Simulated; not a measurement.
Input and command of a calculation (plane waves; scalar-relativistic PAW potentials unless the input names others):

```yaml
crystal:
  lattice:
    - [2.998104617, 0.0, 0.0]
    - [-1.4811032101, 2.6067152848, 0.0]
    - [0.0, 0.0, 5.1035804081]
  atoms:
    - { symbol: Li, position: [0.3333333333, 0.6666666667, 0.25] }
    - { symbol: Li, position: [0.6666666667, 0.3333333333, 0.75] }
basis:
  ecutwfc: 420
kpoints:
  mp_grid: { grid: [13, 13, 7] }
hamiltonian:
  xc: pbe
  pseudopotentials: { kind: nc }
scf:
  occupations: { method: gaussian, width: 0.1 }
  max_iter: 60
output:
  forces: true
  eigenvalues: true
  stress: true
relax:
  adjacent_minimum: "off"
  f_tol: 0.01
  max_steps: 50
  cell: { fix: [a, b, gamma], stress_tol: 0.1 }
magnetization:
  spin_polarized: true
  spin_orbit: true
```

```bash
dft run input.yaml --threads 4 --pin off --max-ram 10240MiB --backend cpu --events-out ev --progress --plain --runs-dir out
```

**Question.** What is wrong with this input?

**Answer.** The program refuses it, because of spin-orbit coupling on scalar files and without noncollinear: true (magnetization: not typed → {"spin_polarized": true, "spin_orbit": true}; hamiltonian.pseudopotentials: not typed → {"kind": "nc"}). Without those keys it is accepted.

Abridged log:
```
Error: 2 input errors — fix all and re-run
  1. inconsistent input (magnetization.spin_orbit, magnetization.noncollinear): true requires noncollinear: true — spin–orbit coupling acts on 2-spinor wavefunctions; set both flags
  2. inconsistent input (magnetization.spin_orbit, hamiltonian.pseudopotentials.kind): true requires a fully-relativistic hamiltonian.pseudopotentials.kind (nc_fr or paw_fr), or kind: all_electron without datasets and paw, which then solves Dirac's equation on LAPW. paw_fr resolves this project's PAW files (source: dft) by j as it reads them
```